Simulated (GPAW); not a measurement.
Write an ASE script for GPAW 26.7.0 that does the following.

```
Task                : relaxation of cell and atoms
Functional          : PBE
Dispersion          : D3
Potentials or basis : GPAW PAW data sets (gpaw-data 1.2.1)
Cutoff              : 600 eV
Basis               : pw
k mesh              : 7 × 7 × 8
Occupations         : fermi-dirac, width 0.05 eV
Spin                : no spin polarisation
Maxiter             : 150
Optimizer           : FIRE
Fmax                : 0.01 eV/Å
Max steps           : 100
```

The structure of As lies in As.cif:

```cif
data_As
_cell_length_a 2.99870885
_cell_length_b 2.59820373
_cell_length_c 2.58234934
_cell_angle_alpha 78.72956402
_cell_angle_beta 76.83660820
_cell_angle_gamma 93.49442816
_space_group_name_H-M_alt 'P1'
_space_group_name_Hall 'P 1'
_space_group_IT_number 1
loop_
_space_group_symop_operation_xyz
'x,y,z'
loop_
_atom_site_label
_atom_site_type_symbol
_atom_site_symmetry_multiplicity
_atom_site_Wyckoff_symbol
_atom_site_fract_x
_atom_site_fract_y
_atom_site_fract_z
_atom_site_occupancy
As1 As 1 a 0.5000000000 0.5000000000 0.5000000000 1
```

The cell isn't the ideal one: cell sheared at random, sigma 0.1, atoms nudged by 0.01 Å.

These files were run (other wordings do the same):

run.py

```python
from ase.calculators.mixing import SumCalculator
from ase.filters import FrechetCellFilter
from ase.io import read, write
from ase.optimize import FIRE
from dftd3.ase import DFTD3
from gpaw import GPAW, PW

atoms = read('As.cif')

calc = GPAW(mode=PW(600),
            xc='PBE',
            kpts={'size': (7, 7, 8), 'gamma': True},
            occupations={'name': 'fermi-dirac', 'width': 0.05},
            nbands=9,
            convergence={'density': 1e-05, 'energy': 1e-05},
            maxiter=150,
            txt='gpaw.txt')
atoms.calc = SumCalculator([calc, DFTD3(method='pbe', damping='d3zero')])
opt = FIRE(FrechetCellFilter(atoms), trajectory='relax.traj', logfile='-')
done = opt.run(fmax=0.01, steps=100)
calc.write('gs.gpw')
write('result.traj', atoms)
print('Converged:', done)
print('Cell:', atoms.cell.cellpar().round(4))
print('Volume:', round(atoms.get_volume(), 4))
print(atoms.get_scaled_positions().round(5))
```

Potentials or basis: GPAW PAW data sets (gpaw-data 1.2.1), pw.

Command:

```console
$ OMP_NUM_THREADS=1 python run.py
```

It gave:

* Relaxed volume: 20.01 Å³/atom
* Relaxed cell: a = 2.716 Å, b = 2.716 Å, c = 2.713 Å, α = 89.91°, β = 90.19°, γ = 89.96°
* Space group after relaxing (to 0.05 Å): Pm-3m (No. 221)
* Energy gained by relaxing: 309.2 meV/atom
* Ionic steps: 42
* Pressure after relaxing: 0.0 GPa
* Band gap on the k mesh: none (metal or under the smearing width)
* Dispersion energy per atom: -0.250 eV

Caveat: the real-space grid changes only in steps as the cell moves; pairwise dispersion overbinds metals, which lowers pressure and volume.

Run time: 4.4 min on 1 thread of Intel(R) Xeon(R) 6975P-C (Granite Rapids), with other jobs on the host, peak memory 0.39 GiB.
